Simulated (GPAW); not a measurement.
# TiSi (Cmmm) in GPAW: single point with PBE

Aim: the single point of TiSi with PBE.

Program: GPAW 26.7.0. These are calculated values, not measurements. Logs are shortened: lines on timing, memory, paths and dates and some standing lists are left out, and cuts for length are marked. The log counts tension as positive stress, the text compression.

## Step 1: The structure

The structure is orthorhombic, space group Cmmm (No. 65). Conventional cell: a = 3.632 Å, b = 4.235 Å, c = 3.804 Å, α = 90.00°, β = 90.00°, γ = 90.00°. Ti (site symmetry mmm) is surrounded by 8 Si at 2.63 to 2.85 Å and 4 Ti at 2.79 Å. Si (site symmetry mmm) has 8 Ti at 2.63 to 2.85 Å and 4 Si at 2.79 Å as nearest neighbours.

The cell comes from a database or a generator and needn't be the stable form of this composition.

## Step 2: Single point, PBE

Input file run.py:

```python
from ase.dft.bandgap import bandgap
from ase.io import read, write
from ase.units import GPa
from gpaw import GPAW, PW

atoms = read('TiSi.xyz')

calc = GPAW(mode=PW(300),
            xc='PBE',
            kpts={'size': (7, 7, 5), 'gamma': True},
            occupations={'name': 'fermi-dirac', 'width': 0.05},
            nbands=18,
            convergence={'density': 1e-05, 'energy': 1e-05},
            maxiter=75,
            txt='gpaw.txt')
atoms.calc = calc
energy = atoms.get_potential_energy()
forces = atoms.get_forces()
stress = atoms.get_stress()
calc.write('gs.gpw')
write('result.traj', atoms)
print(f'Energy: {energy:.6f} eV')
print('Forces (eV/A):')
print(forces.round(4))
print('Stress (GPa):', (stress / GPa).round(3))
print('Fermi level:', round(calc.get_fermi_level(), 4), 'eV')
print(f'Gap: {bandgap(calc)[0]:.4f} eV, direct: {bandgap(calc, direct=True)[0]:.4f} eV')
```

Input file TiSi.xyz:

```xyz
2
Lattice="1.8161780000 -2.1176240000 0.0000000000 1.8161780000 2.1176240000 0.0000000000 0.0000000000 0.0000000000 3.8039340000" Properties=species:S:1:pos:R:3 pbc="T T T"
Ti     1.8161780000      0.0000000000      0.0000000000
Si     0.0000000000      0.0000000000      1.9019670000
```

Potentials or basis: GPAW PAW data sets (gpaw-data 1.2.1), pw.

Started as:

```
$ OMP_NUM_THREADS=1 python run.py
```

gpaw.txt:

```text
__  _  _
 | _ |_)|_||  |
 |__||  | ||/\| - 26.7.0

Input parameters:
  mode=PW(ecut=300.0),
  convergence={'density': 1e-05, 'energy': 1e-05},
  kpts=MonkhorstPack(size=(7, 7, 5), gamma=True),
  maxiter=75,
  nbands=18,
  occupations=Occupations(name='fermi-dirac', width=0.05),
  xc=XC(name='PBE')

Diagonalizing LCAO Hamiltonian
Converting LCAO to pw mode

       Si

           Ti

Atoms  # Å, Bohr magnetons
|   | symbol |        x |        y |        z |    initial magnetic moments |
|---|--------|----------|----------|----------|-----------------------------|
| 0 |     Ti | 1.816178 | 0.000000 | 0.000000 | ( 0.0000,  0.0000,  0.0000) |
| 1 |     Si | 0.000000 | 0.000000 | 1.901967 | ( 0.0000,  0.0000,  0.0000) |

Unit cell  # Å
| periodic |        x |         y |        z |  lengths |    angles |
|----------|----------|-----------|----------|----------|-----------|
|      yes | 1.816178 | -2.117624 | 0.000000 | 2.789773 | 90.000000 |
|      yes | 1.816178 |  2.117624 | 0.000000 | 2.789773 | 90.000000 |
|      yes | 0.000000 |  0.000000 | 3.803934 | 3.803934 | 98.763987 |

Number of symmetries: 8
Symmetry operations  # r_c * U_cc + t_c -> r_c
|   | kind |            matrix            |
|---|------|------------------------------|
| 0 |  E   |  1, 0, 0,  0, 1, 0,  0, 0, 1 |
| 1 |  σ   |  1, 0, 0,  0, 1, 0,  0, 0,-1 |
| 2 |  σ   |  0, 1, 0,  1, 0, 0,  0, 0, 1 |
| 3 |  C2  |  0, 1, 0,  1, 0, 0,  0, 0,-1 |
| 4 |  σ   |  0,-1, 0, -1, 0, 0,  0, 0, 1 |
| 5 |  C2  |  0,-1, 0, -1, 0, 0,  0, 0,-1 |
| 6 |  C2  | -1, 0, 0,  0,-1, 0,  0, 0, 1 |
| 7 |  i   | -1, 0, 0,  0,-1, 0,  0, 0,-1 |

BZ-sampling:
  Number of BZ points: 245
  Number of IBZ points: 48

  Monkhorst-Pack size: [7, 7, 5]
  Monkhorst-Pack shift: [0, 0, 0]

K-points  # in reciprocal-cell coordinates
|     |                                coordinates |     weight |
|-----|--------------------------------------------|------------|
|   0 | (  0.00000000,   0.00000000,   0.00000000) | 0.00408163 |
|   1 | (  0.00000000,   0.00000000,   0.20000000) | 0.00816327 |
|   2 | (  0.00000000,   0.00000000,   0.40000000) | 0.00816327 |
|   3 | (  0.14285714,  -0.14285714,   0.00000000) | 0.00816327 |
|   4 | (  0.14285714,  -0.14285714,   0.20000000) | 0.01632653 |
|   5 | (  0.14285714,  -0.14285714,   0.40000000) | 0.01632653 |
|   6 | (  0.14285714,   0.00000000,   0.00000000) | 0.01632653 |
|   7 | (  0.14285714,   0.00000000,   0.20000000) | 0.03265306 |
|   8 | (  0.14285714,   0.00000000,   0.40000000) | 0.03265306 |
|   9 | (  0.14285714,   0.14285714,   0.00000000) | 0.00816327 |
| ... |                                            |            |
|  47 | (  0.42857143,   0.42857143,   0.40000000) | 0.01632653 |

Plane wave coefficients: 353
Cutoff: 300.0 eV

Spin-components: 1 (collinear spins)
Bands:           18
Projectors:      11
Spin-degeneracy: 2
Datatype:        complex128

Parallelization:
  kpt:    1
  domain: 1
  band:   1

Density:
  Valence electrons: 16.0
  Components: 1
  Grid points: [12 12 16]
  Charge: 0.0  # |e|

Potential:
  Grid points: [12 12 16]

species:
  Ti:
    name:    Titanium
    Z:       22.0
    valence: 12
    core:    10
    charge:  0.0  # [|e|]
    compensation charges:
      type: gauss
      rc: 0.38  # [Å]
      lmax: 2
    cutoffs:
      filter: 2.23  # [Å]
      core: 1.02  # [Å]
    projectors
    | kind |    occ | energy [eV] | rcut [Å] |
    |------|--------|-------------|----------|
    |   3s |  2.000 |     -62.623 |    1.270 |
    |   4s |  2.000 |      -4.466 |    1.270 |
    |   3p |  6.000 |     -38.862 |    1.058 |
    |   4p |  0.000 |      -1.466 |    1.058 |
    |   3d |  2.000 |      -4.258 |    1.058 |
    |    d |        |      22.953 |    1.058 |

    Using partial waves for Ti as LCAO basis

  Si:
    name:    Silicon
    Z:       14.0
    valence: 4
    core:    10
    charge:  0.0  # [|e|]
    compensation charges:
      type: gauss
      rc: 0.33  # [Å]
      lmax: 2
    cutoffs:
      filter: 1.86  # [Å]
      core: 2.06  # [Å]
    projectors
    | kind |    occ | energy [eV] | rcut [Å] |
    |------|--------|-------------|----------|
    |   3s |  2.000 |     -10.812 |    1.058 |
    |   3p |  2.000 |      -4.081 |    1.058 |
    |    s |        |      16.399 |    1.058 |
    |    p |        |      23.130 |    1.058 |
    |    d |        |       0.000 |    1.058 |

    Using partial waves for Si as LCAO basis

Reference energy: -31110.358532  # eV

eigensolver:
  PPCG
  Converge bands: occupied
  niter=2

density mixing:
  MSR1-Mixer
  Pratt-step length: 0.05
  Maximum mixing coefficient: 0.75
  Old densities: 10
  SVD Regularization: 0.005
  Good broyden scale: 1.0
  Trust region scale: 1.0
  Backstep threshold: 4.0
  History deletion threshold: 6.0
  Fourier metric: weight=20.0, sigma=0.015

occupation numbers:
  Fermi-Dirac:
    width: 0.0500  # eV

poisson solver:
  ecut: 2400.0  # eV

xc functional:
  name: PBE with 2 nearest neighbor stencil

convergence criteria:
- Maximum integral of absolute [dens]ity change: 1e-05 electrons / valence electron
- Maximum [total energy] change in last 3 cyles: 1e-05 eV / valence electron
- Maximum integral of absolute [eigenst]ate change: 4e-08 eV^2 / valence electron
maximum number of iterations: 75

SCF iterations
|iter     | |      energy | eigst |  dens |
|---------|-|-------------|-------|-------|
|iter:   1| |  -12.992866 | +0.12 |       |
|iter:   2| |  -12.960843 | -2.85 | -1.23 |
|iter:   3| |  -12.845616 | -2.07 | -1.27 |
|iter:   4| |  -12.848422 | -3.12 | -1.79 |
|iter:   5| |  -12.848768 | -3.80 | -2.24 |
|iter:   6| |  -12.848362 | -4.39 | -2.40 |
|iter:   7| |  -12.848366 | -6.90 | -3.56 |
|iter:   8| |  -12.848368c| -7.66c| -3.97 |
|iter:   9| |  -12.848368c| -8.40c| -4.95 |
|iter:  10| |  -12.848368c| -9.26c| -5.88c|

Converged in 10 steps
Energy contributions relative to reference atoms: (reference = -31110.358532)

Energy contributions:
  Kinetic:           3.986087
  Coulomb:          -2.911220
  Zero:              0.789099
  External:          0.000000
  Xc:              -14.709114
  Entropy:          -0.006441
  Spinorbit:         0.000000
  ----------------------------
  Free energy:     -12.851589
  Extrapolated:    -12.848368

dipole moment: (-7.898555, 0.000000, -12.127287)  # |e|*Ang

Fermi level: 9.894
Eigenvalues  # (at kpt = [0.000, 0.000, 0.000])
| band index |      eig [eV] | occ [0-2] |
|------------|---------------|-----------|
|          0 |       -46.801 |     2.000 |
|          1 |       -23.216 |     2.000 |
|          2 |       -22.785 |     2.000 |
|          3 |       -22.701 |     2.000 |
|          4 |        -1.860 |     2.000 |
|          5 |         7.483 |     2.000 |
|          6 |         8.184 |     2.000 |
|          7 |         8.762 |     2.000 |
|          8 |        11.580 |     0.000 |
|          9 |        12.247 |     0.000 |
|         10 |        12.827 |     0.000 |
|         11 |        15.039 |     0.000 |
|         12 |        15.835 |     0.000 |
|         13 |        16.255 |     0.000 |
|         14 |        18.316 |     0.000 |
|         15 |        22.321 |     0.000 |
|        ... |               |           |
|         17 |        27.495 |     0.000 |

No gap
No difference between direct/indirect transitions

Forces  # eV/Ang
|       x |       y |       z |
|---------|---------|---------|
| 0.00000 | 0.00000 | 0.00000 |  # Ti   0
| 0.00000 | 0.00000 | 0.00000 |  # Si   1

Stress tensor  # eV/Ang^3
|        x |        y |        z |
|----------|----------|----------|
| 0.007283 | 0.000000 | 0.000000 |
| 0.000000 | 0.026931 | 0.000000 |
| 0.000000 | 0.000000 | 0.013589 |

# Writing to gs.gpw (mode='')
```

Run time: 4.3 s. Hardware: 1 thread of Intel Xeon 6975P-C (Granite Rapids), shared host; peak memory 0.13 GiB.

These settings aren't checked as converged: the numbers below hold their error.

Results:

```yaml
Free_energy: -12.8516 eV
Pressure: -2.6 GPa
Band_gap_on_the_k_mesh: none (metal or under the smearing width)
```

Caveat: the cutoff is short for stress and forces, so pressures can be off by a GPa or more.
